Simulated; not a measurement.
# Zr, Zr36N defect cell: relaxing cell and atoms, single point and relaxing the atoms, part 1 of 3

Aim: for Zr, Zr36N defect cell, 6 runs in a chain (relaxing cell and atoms, single point and relaxing the atoms).

Program: an electronic-structure code. Level of theory: DFT PBE, scalar-relativistic, plane waves, PAW. These are calculated values, not measurements.

**Measured values to compare with.**

From a printed reference work, data compilation, for a bulk crystal of Zr at 298.15 K: lattice constant a 3.232 Å; lattice constant c 5.147 Å.

The results are compared with them further down.

### 1 The structure to begin with

Symmetry: P6_3/mmc, No. 194, hexagonal system. The conventional cell has a = 3.232 Å, b = 3.232 Å, c = 5.147 Å, α = 90.00°, β = 90.00°, γ = 120.00°. Zr (site symmetry -6m2) is surrounded by 12 Zr at 3.18 to 3.23 Å.

Structure file:

```cif
data_structure
_symmetry_space_group_name_H-M 'P 1'
_symmetry_Int_Tables_number 1
_cell_length_a 3.2320
_cell_length_b 3.2320
_cell_length_c 5.1470
_cell_angle_alpha 90.000
_cell_angle_beta 90.000
_cell_angle_gamma 120.000
_cell_volume 46.56
loop_
_atom_site_label
_atom_site_type_symbol
_atom_site_fract_x
_atom_site_fract_y
_atom_site_fract_z
_atom_site_occupancy
Zr1 Zr 0.33333 0.66667 0.25000 1
Zr2 Zr 0.66667 0.33333 0.75000 1
```

The structure rests on an entry of the Crystallography Open Database; cell or positions may have been set otherwise for this series.

### 2 Relaxing cell and atoms: Zr, no spin

Contents of input.yaml:

```yaml
crystal:
  lattice:
    - [3.232, 0.0, 0.0]
    - [-1.616, 2.798994105, 0.0]
    - [0.0, 0.0, 5.147]
  atoms:
    - { symbol: Zr, position: [0.3333333333, 0.6666666667, 0.25] }
    - { symbol: Zr, position: [0.6666666667, 0.3333333333, 0.75] }
scf:
  occupations: { method: methfessel_paxton, width: 0.1 }
output:
  forces: true
  stress: true
  eigenvalues: true
hamiltonian:
  xc: pbe
kpoints:
  mp_grid: { grid: [16, 16, 10] }
relax:
  f_tol: 0.005
  adjacent_minimum: "off"
  cell: { stress_tol: 0.02 }
```

Launch:

```console
$ dft run input.yaml --threads 8 --pin off --max-ram 24576MiB --backend cpu --events-out ev --progress --plain --runs-dir out
```

Log:

```text
Warning: RAYON_NUM_THREADS=8 ignored (pool sized by the plan → 8); use --threads N
Engine: dft, x86_64-unknown-linux-gnu
Pseudopotentials: kind: paw
Pseudopotential: Zr, paw, valence charge 12, recommended cutoff 420 eV (normal), Zr.paw
Functional definition: PBE
  parameter kappa = 0.804
  parameter beta = 0.06672455060314922
  exchange = pbe_x(kappa = kappa, mu = beta*pi^2/3)
  correlation = pbe_c(beta = beta)
Crystal: 2 atoms, lattice volume = 46.562 Å³
Basis set: ecut = 420 eV, 929 PW (Γ), exchange–correlation on 48×48×72 points (8 copies of the dense FFT grid, shifted against one another)
Bands: 16, of which v1, the nominal top of the filled ones, is band 12 counted from 1 (11 counted from 0)
Symmetry: 24 space group operations
Space group: P63/mmc (ITA 194), of the structure as read, at distance tolerance 3.6e-5 Å
k-points: 180 of 2560
Non-local potential: Zr, projectors of the file, l = 0: 3, l = 1: 2, l = 2: 2, l = 3: 2
PAW form: soft (Blöchl's): semilocal exchange-correlation on the pseudo side does not see the compensation charge
PAW one-centre angular grid: Zr, 590 points (default); XC on 64 Gauss nodes
Initial density: superposition of atomic densities (neutral atoms: chi_scale 0, normalization atom), corrected by the library's trained network
Initial wavefunctions: pseudopotential atomic-orbital guess
Functional: x = pbe(κ = 0.804, μ = 0.2195149727645171), c = pbe(β = 0.06672455060314922)
SCF iter   1: F=—  HF=-8367.672819 eV  |F-HF|=—  |Δ(HF+E_count)|=         —  Δρ=3.24e-3  dr2=2.14e-3  ethr=1.77e-3  ⟨swp⟩=4.8  Hψ=12198  notcnv=0
preconditioner: auto → Kerker (q_TF=auto, 2.443 Å⁻¹)  [metal: Δε(μ)=0.019 eV  Ē_g=3.141 eV  σ=0.100 eV  W_gap=0.16  n_scr=10 (ndim 8)  ℏωp=15.4 eV  f_vac=0.000  D(μ)=1.62/eV (n_scr^D=10)]
SCF iter   2: F=—  HF=-8367.671994 eV  |F-HF|=—  |Δ(HF+E_count)|=   8.25e-4  S|Δr|=    0.00e0  Δρ=1.93e-3  dr2=8.18e-4  ethr=8.90e-6  ⟨swp⟩=2.8  Hψ=6242  notcnv=0
SCF iter   3: F=—  HF=-8367.672302 eV  |F-HF|=—  |Δ(HF+E_count)|=   3.08e-4  S|Δr|=    0.00e0  Δρ=2.96e-4  dr2=2.94e-5  ethr=3.41e-6  ⟨swp⟩=2.9  Hψ=4972  notcnv=0
SCF iter   4: F=—  HF=-8367.672292 eV  |F-HF|=—  |Δ(HF+E_count)|=   1.00e-5  S|Δr|=    0.00e0  Δρ=9.79e-5  dr2=3.79e-6  ethr=1.23e-7  ⟨swp⟩=2.8  Hψ=4779  notcnv=0
SCF iter   5: F=-8367.672292 eV  HF=-8367.672292 eV  |F-HF|=1.54e-9  |Δ(HF+E_count)|=   1.61e-7  S|Δr|=    0.00e0  Δρ=1.46e-5  dr2=6.57e-8  ethr=4.17e-10  ⟨swp⟩=3.0  Hψ=11608  notcnv=0
SCF 1 converged in 5 iterations: F = -8367.672292 eV  dr2 = 6.57e-8
relax step   1: F+E_penalty+E_count = -8367.67229175 eV  Δ(F+E_penalty+E_count) = +0.000e0 eV  max|allowed force component| = 8.095e-18 eV/Å  Δτ_max = 0.0000 Å  P = +0.450 GPa  Ω = 46.562 Å³  (5 SCF iters, dr2 threshold 1.00e-7 eV, accepted)
Crystal: 2 atoms, lattice volume = 47.035 Å³
Basis set: ecut = 420 eV, 941 PW (Γ), exchange–correlation on 48×48×72 points (8 copies of the dense FFT grid, shifted against one another)
Initial density: handed on by an earlier stage of this run
Initial wavefunctions: those handed on with the density
iter 1 solved again at ethr=7.01e-8 eV; its pass at ethr=3.10e-3 eV (dr2=1.68e-5 eV) is discarded
SCF iter   1: F=—  HF=-8367.672323 eV  |F-HF|=—  |Δ(HF+E_count)|=         —  Δρ=2.54e-4  dr2=1.95e-5  ethr=7.01e-8  ⟨swp⟩=3.1  Hψ=19666  notcnv=0
preconditioner: auto → Kerker (q_TF=auto, 2.439 Å⁻¹)  [metal: Δε(μ)=0.018 eV  Ē_g=3.115 eV  σ=0.100 eV  W_gap=0.15  n_scr=10 (ndim 8)  ℏωp=15.3 eV  f_vac=0.000  D(μ)=1.63/eV (n_scr^D=10)]
SCF iter   2: F=—  HF=-8367.672321 eV  |F-HF|=—  |Δ(HF+E_count)|=   1.85e-6  S|Δr|=    0.00e0  Δρ=1.44e-4  dr2=6.96e-6  ethr=7.01e-8  ⟨swp⟩=1.2  Hψ=3069  notcnv=0
SCF iter   3: F=-8367.672321 eV  HF=-8367.672321 eV  |F-HF|=5.00e-8  |Δ(HF+E_count)|=   5.94e-8  S|Δr|=    0.00e0  Δρ=1.74e-5  dr2=1.68e-7  ethr=8.33e-10  ⟨swp⟩=3.0  Hψ=11228  notcnv=0
SCF 2 converged in 3 iterations: F = -8367.672321 eV  dr2 = 1.68e-7
relax step   2: F+E_penalty+E_count = -8367.67232136 eV  Δ(F+E_penalty+E_count) = -2.961e-5 eV  max|allowed force component| = 4.626e-17 eV/Å  Δτ_max = 0.0000 Å  P = -0.527 GPa  Ω = 47.035 Å³  energy of the carried Pulay correction = -5.437e-5 eV  (3 SCF iters, dr2 threshold 2.00e-7 eV, accepted)
Crystal: 2 atoms, lattice volume = 46.787 Å³
iter 1 solved again at ethr=1.08e-8 eV; its pass at ethr=3.10e-3 eV (dr2=2.60e-6 eV) is discarded
SCF iter   1: F=—  HF=-8367.672781 eV  |F-HF|=—  |Δ(HF+E_count)|=         —  Δρ=9.26e-5  dr2=2.24e-6  ethr=1.08e-8  ⟨swp⟩=3.2  Hψ=19557  notcnv=0
preconditioner: auto → Kerker (q_TF=auto, 2.441 Å⁻¹)  [metal: Δε(μ)=0.018 eV  Ē_g=3.129 eV  σ=0.100 eV  W_gap=0.15  n_scr=10 (ndim 8)  ℏωp=15.4 eV  f_vac=0.000  D(μ)=1.64/eV (n_scr^D=10)]
SCF iter   2: F=—  HF=-8367.672779 eV  |F-HF|=—  |Δ(HF+E_count)|=   2.45e-6  S|Δr|=    0.00e0  Δρ=4.88e-5  dr2=6.32e-7  ethr=9.32e-9  ⟨swp⟩=2.0  Hψ=4931  notcnv=0
SCF iter   3: F=-8367.672779 eV  HF=-8367.672779 eV  |F-HF|=1.36e-9  |Δ(HF+E_count)|=   1.87e-7  S|Δr|=    0.00e0  Δρ=7.01e-6  dr2=1.92e-8  ethr=8.33e-10  ⟨swp⟩=5.0  Hψ=13203  notcnv=0
SCF 3 converged in 3 iterations: F = -8367.672779 eV  dr2 = 1.92e-8
relax step   3: F+E_penalty+E_count = -8367.67277879 eV  Δ(F+E_penalty+E_count) = -4.574e-4 eV  max|allowed force component| = 1.261e-16 eV/Å  Δτ_max = 0.0000 Å  P = -0.028 GPa  Ω = 46.787 Å³  energy of the carried Pulay correction = -2.632e-5 eV  (3 SCF iters, dr2 threshold 2.00e-7 eV, accepted)
Crystal: 2 atoms, lattice volume = 46.774 Å³
iter 1 solved again at ethr=2.47e-10 eV; its pass at ethr=3.10e-3 eV (dr2=5.93e-8 eV) is discarded
SCF iter   1: F=—  HF=-8367.672788 eV  |F-HF|=—  |Δ(HF+E_count)|=         —  Δρ=1.74e-5  dr2=6.34e-8  ethr=2.47e-10  ⟨swp⟩=3.1  Hψ=19464  notcnv=0
preconditioner: auto → Kerker (q_TF=auto, 2.441 Å⁻¹)  [metal: Δε(μ)=0.015 eV  Ē_g=3.129 eV  σ=0.100 eV  W_gap=0.12  n_scr=10 (ndim 8)  ℏωp=15.4 eV  f_vac=0.000  D(μ)=1.65/eV (n_scr^D=10)]
SCF iter   2: F=—  HF=-8367.672786 eV  |F-HF|=—  |Δ(HF+E_count)|=   2.34e-6  S|Δr|=    0.00e0  Δρ=1.02e-5  dr2=2.42e-8  ethr=2.47e-10  ⟨swp⟩=1.0  Hψ=2880  notcnv=0
SCF iter   3: F=-8367.672786 eV  HF=-8367.672786 eV  |F-HF|=3.64e-11  |Δ(HF+E_count)|=   2.82e-9  S|Δr|=    0.00e0  Δρ=8.50e-7  dr2=2.07e-10  ethr=2.67e-11  ⟨swp⟩=3.0  Hψ=10233  notcnv=0
SCF 4 converged in 3 iterations: F = -8367.672786 eV  dr2 = 2.07e-10
relax step   4: F+E_penalty+E_count = -8367.67278580 eV  Δ(F+E_penalty+E_count) = -7.016e-6 eV  max|allowed force component| = 2.776e-17 eV/Å  Δτ_max = 0.0000 Å  P = -0.004 GPa  Ω = 46.774 Å³  energy of the carried Pulay correction = -2.496e-5 eV  (3 SCF iters, dr2 threshold 6.40e-9 eV, accepted)
Initial wavefunctions: pseudopotential atomic-orbital guess (no wavefunctions were taken with the density)
iter 1 solved again at ethr=6.29e-8 eV; its pass at ethr=3.10e-3 eV (dr2=1.51e-5 eV) is discarded
SCF iter   1: F=—  HF=-8367.672816 eV  |F-HF|=—  |Δ(HF+E_count)|=         —  Δρ=1.23e-5  dr2=3.68e-9  ethr=6.29e-8  ⟨swp⟩=3.5  Hψ=21460  notcnv=0
SCF iter   2: F=—  HF=-8367.672814 eV  |F-HF|=—  |Δ(HF+E_count)|=   1.42e-6  S|Δr|=    0.00e0  Δρ=6.31e-6  dr2=9.74e-10  ethr=1.53e-11  ⟨swp⟩=2.1  Hψ=5103  notcnv=0
SCF iter   3: F=—  HF=-8367.672814 eV  |F-HF|=—  |Δ(HF+E_count)|=   3.76e-8  S|Δr|=    0.00e0  Δρ=2.13e-7  dr2=9.68e-12  ethr=4.06e-12  ⟨swp⟩=2.5  Hψ=5044  notcnv=0
SCF iter   4: F=-8367.672814 eV  HF=-8367.672814 eV  |F-HF|=1.82e-12  |Δ(HF+E_count)|=  7.28e-12  S|Δr|=    0.00e0  Δρ=6.51e-8  dr2=1.35e-12  ethr=1.00e-12  ⟨swp⟩=4.8  Hψ=10606  notcnv=0
SCF 5 converged in 4 iterations: F = -8367.672814 eV  dr2 = 1.35e-12
relax step   5: F+E_penalty+E_count = -8367.67281417 eV  Δ(F+E_penalty+E_count) = -2.837e-5 eV  max|allowed force component| = 4.626e-17 eV/Å  Δτ_max = 0.0000 Å  P = -0.003 GPa  Ω = 46.774 Å³  stress off target by 1.48e-2 GPa  SCF on the basis re-selected at this cell (its energy is not comparable with the rows above)  (4 SCF iters)
basis re-selected at this cell: Δ(F+E_penalty+E_count) = -2.837e-5 eV, ΔP = +0.000 GPa vs the last step (what re-selecting the basis moved, of the pressure what is left beyond the Pulay correction that the steps carried, after the strain that the cell walked since its last selection, with what the two solves' SCF thresholds leave and, on support functions, any second-order correction that the steps lacked; it is no measure of the basis error at this ecutwfc). This SCF's stress stands 1.48e-2 GPa from its target on what of the cell is left free (relax.cell.stress_tol is 2.00e-2 GPa) and its largest allowed force component is 4.63e-17 eV/Å (relax.f_tol is 5.00e-3 eV/Å): within both
SCF converged after 4 iterations
Stability not checked: this state was not tested for a lower state beside it, because cold or Methfessel-Paxton smearing, or corrected tetrahedra, fill the levels in a way that the test cannot read (fill_not_monotonic; see scf.lower_state_search)
Free energy (F): -8367.672814 eV
Harris-Foulkes:  -8367.672814 eV  (|F-HF|=1.82e-12)
Internal energy: -8367.673747 eV  (E = F + TS)
E sigma→0 (E₀):  -8367.673047 eV
Entropy (-TS):   0.000933 eV (0.466 meV/atom)
Fermi energy:    13.943164 eV
--- Per-component energies (eV) ---
  E_band       = -195.571225
  E_kinetic    = 664.970316
  E_local      = -1257.877233  (includes V_loc(G=0)·N_el)
  E_nonlocal   = 161.000892
  E_hartree    = 389.314373
  E_xc         = -322.829971
  E_vxc        = -381.198283  (∫ρ·V_xc dr)
  E_paw        = -5908.222292  (= ΣΔE_a)
  E_vpaw       = -161.095703  (= ΣTr[D̂ρ^β])
  E_aug_tail   = 0.000049  (compensation charges beyond the density's cutoff)
  E_ewald      = -2094.029880
  E_smearing   = 0.000933  (= −TS)
  E_closure    = 0.000000  (closes the sum)
  Σ components = -8367.672814   (vs F -8367.672814, Δ=0.00e0)
--- Forces (eV/Å), atoms counted from 1 ---
  atom   1  Zr    -0.00000000     0.00000000    -0.00000000
  atom   2  Zr     0.00000000    -0.00000000     0.00000000
  max |Σ_I F_I| component: 1.85e-17 eV/Å
--- Stress (GPa, compression-positive) ---
       -0.012318      -0.000000      -0.000000
        0.000000      -0.012318       0.000000
       -0.000000       0.000000       0.014803
  P = ⅓ Tr σ = -0.0033 GPa (-0.033 kbar)
--- Band table (eV; the first three rows and the last of 180) ---
  k-point 0: bands = ["-34.8998", "-34.7504", "-13.4193", "-12.5588", "-12.5588", "-12.4353", "-12.4223", "-12.4223", "8.2920", "10.9137", "14.8015", "14.8015", "14.9035", "15.0515", "15.4799", "15.4799"]
  k-point 1: bands = ["-34.8962", "-34.7541", "-13.3967", "-12.5555", "-12.5555", "-12.4611", "-12.4257", "-12.4257", "8.3752", "10.9076", "14.7560", "14.7560", "14.8387", "14.8939", "15.4171", "15.4171"]
  k-point 2: bands = ["-34.8858", "-34.7649", "-13.3309", "-12.5459", "-12.5459", "-12.5354", "-12.4354", "-12.4354", "8.6177", "10.8673", "14.5197", "14.6590", "14.6717", "14.6717", "15.2560", "15.2560"]
  k-point 179: bands = ["-34.7311", "-34.7311", "-13.1959", "-13.1959", "-12.9525", "-12.9525", "-12.5908", "-12.5908", "12.3304", "12.3304", "12.8428", "12.8428", "13.8858", "13.8858", "15.9423", "15.9423"]
--- Relaxed structure (4 steps of the walk, 4 accepted, 1 SCFs on fresh bases) ---
  F+E_penalty+E_count = -8367.67281417 eV   max|allowed force component| = 4.626e-17 eV/Å   (the final SCF, on the basis selected at the relaxed cell)
  cell:  # Å, volume = 46.7739 Å³
    - [3.2319998733898756, 9.227868511903202e-34, -1.4418544549848753e-35]
    - [-1.6159999366949378, 2.7989939953837215, 1.945116602614247e-34]
    - [-2.2961710643096085e-35, 3.4442565964644134e-34, 5.170477474009041]
  atoms:
    - { symbol: Zr, position: [0.33333333333333337, 0.6666666666666667, 0.25000000000000006] }
    - { symbol: Zr, position: [0.6666666666666667, 0.33333333333333337, 0.7500000000000001] }
```

It took 5.4 s on 8 threads of AMD EPYC 7R43 (Zen 3), shared host; peak memory 0.53 GiB.

Relaxation path:

```
step  energy from step 1 (eV/cell)  largest force component (eV/Å)  pressure (GPa)  volume (Å³)
   1                        0.0000                          0.0000            0.45        46.56
   2                        0.0000                          0.0000           -0.53        47.03
   3                       -0.0005                          0.0000           -0.03        46.79
   4                       -0.0005                          0.0000            0.00        46.77
   5                       -0.0005                          0.0000            0.00        46.77
```

Step 1 is the start. Step 5 repeats the geometry before it on a plane-wave basis chosen anew for that cell, so its energy need not be comparable with the rows above.

|  | before | after | change |
| --- | --- | --- | --- |
| a (Å) | 3.232 | 3.232 | 0.0 % |
| b (Å) | 3.232 | 3.232 | 0.0 % |
| c (Å) | 5.147 | 5.170 | +0.5 % |
| volume (Å³/atom) | 23.28 | 23.39 | +0.5 % |
| shortest distance (Å) | 3.179 | 3.188 | +0.3 % |
| space group (0.01 Å) | P6_3/mmc | P6_3/mmc | same |

Forces and stress were held to the start's 24 operations: a distortion of lower symmetry was not tested.

### 3 Single point

It takes the final geometry of step 2: a supercell is built.

Contents of input.yaml:

```yaml
crystal:
  lattice:
    - [9.6959996202, 0.0, 0.0]
    - [-4.8479998101, 8.3969819862, 0.0]
    - [0.0, 0.0, 10.340954948]
  atoms:
    - { symbol: Zr, position: [0.111111111, 0.2222222223, 0.125] }
    - { symbol: Zr, position: [0.111111111, 0.2222222223, 0.625] }
    - { symbol: Zr, position: [0.111111111, 0.5555555557, 0.125] }
    - { symbol: Zr, position: [0.111111111, 0.5555555557, 0.625] }
    - { symbol: Zr, position: [0.111111111, 0.888888889, 0.125] }
    - { symbol: Zr, position: [0.111111111, 0.888888889, 0.625] }
    - { symbol: Zr, position: [0.4444444443, 0.2222222223, 0.125] }
    - { symbol: Zr, position: [0.4444444443, 0.2222222223, 0.625] }
    - { symbol: Zr, position: [0.4444444443, 0.5555555557, 0.125] }
    - { symbol: Zr, position: [0.4444444443, 0.5555555557, 0.625] }
    - { symbol: Zr, position: [0.4444444443, 0.888888889, 0.125] }
    - { symbol: Zr, position: [0.4444444443, 0.888888889, 0.625] }
    - { symbol: Zr, position: [0.7777777777, 0.2222222223, 0.125] }
    - { symbol: Zr, position: [0.7777777777, 0.2222222223, 0.625] }
    - { symbol: Zr, position: [0.7777777777, 0.5555555557, 0.125] }
    - { symbol: Zr, position: [0.7777777777, 0.5555555557, 0.625] }
    - { symbol: Zr, position: [0.7777777777, 0.888888889, 0.125] }
    - { symbol: Zr, position: [0.7777777777, 0.888888889, 0.625] }
    - { symbol: Zr, position: [0.2222222223, 0.111111111, 0.375] }
    - { symbol: Zr, position: [0.2222222223, 0.111111111, 0.875] }
    - { symbol: Zr, position: [0.2222222223, 0.4444444443, 0.375] }
    - { symbol: Zr, position: [0.2222222223, 0.4444444443, 0.875] }
    - { symbol: Zr, position: [0.2222222223, 0.7777777777, 0.375] }
    - { symbol: Zr, position: [0.2222222223, 0.7777777777, 0.875] }
    - { symbol: Zr, position: [0.5555555557, 0.111111111, 0.375] }
    - { symbol: Zr, position: [0.5555555557, 0.111111111, 0.875] }
    - { symbol: Zr, position: [0.5555555557, 0.4444444443, 0.375] }
    - { symbol: Zr, position: [0.5555555557, 0.4444444443, 0.875] }
    - { symbol: Zr, position: [0.5555555557, 0.7777777777, 0.375] }
    - { symbol: Zr, position: [0.5555555557, 0.7777777777, 0.875] }
    - { symbol: Zr, position: [0.888888889, 0.111111111, 0.375] }
    - { symbol: Zr, position: [0.888888889, 0.111111111, 0.875] }
    - { symbol: Zr, position: [0.888888889, 0.4444444443, 0.375] }
    - { symbol: Zr, position: [0.888888889, 0.4444444443, 0.875] }
    - { symbol: Zr, position: [0.888888889, 0.7777777777, 0.375] }
    - { symbol: Zr, position: [0.888888889, 0.7777777777, 0.875] }
scf:
  occupations: { method: methfessel_paxton, width: 0.1 }
output:
  forces: true
  stress: true
  eigenvalues: true
hamiltonian:
  xc: pbe
kpoints:
  mp_grid: { grid: [4, 4, 4] }
```

Launch:

```console
$ dft run input.yaml --threads 8 --pin off --max-ram 24576MiB --backend cpu --events-out ev --progress --plain --runs-dir out
```

Log (excerpt; [...] marks lines left out):

```text
Warning: RAYON_NUM_THREADS=8 ignored (pool sized by the plan → 8); use --threads N
[...]
[... 3 set-up lines as earlier in the session ...]
[...]
Crystal: 36 atoms, lattice volume = 841.931 Å³
Basis set: ecut = 420 eV, 16463 PW (Γ), exchange–correlation on 144×144×144 points (8 copies of the dense FFT grid, shifted against one another)
[...]
  atom   5  Zr     0.00000000    -0.00000000    -0.00000000
  atom   6  Zr     0.00000000    -0.00000000    -0.00000000
  atom   7  Zr    -0.00000000     0.00000000    -0.00000000
  atom   8  Zr     0.00000000     0.00000000    -0.00000000
[...]
--- Stress (GPa, compression-positive) ---
        0.150073       0.000000       0.000000
       -0.000000       0.150073       0.000000
        0.000000       0.000000      -0.112268
  P = ⅓ Tr σ = 0.0626 GPa (0.626 kbar)
--- Band table (eV; the first three rows and the last of 12) ---
[...]
```

Run time: 30 s. Hardware: 8 threads of AMD EPYC 7R43 (Zen 3), shared host; peak memory 9.1 GiB.

(Continued in part 2 of 3.)
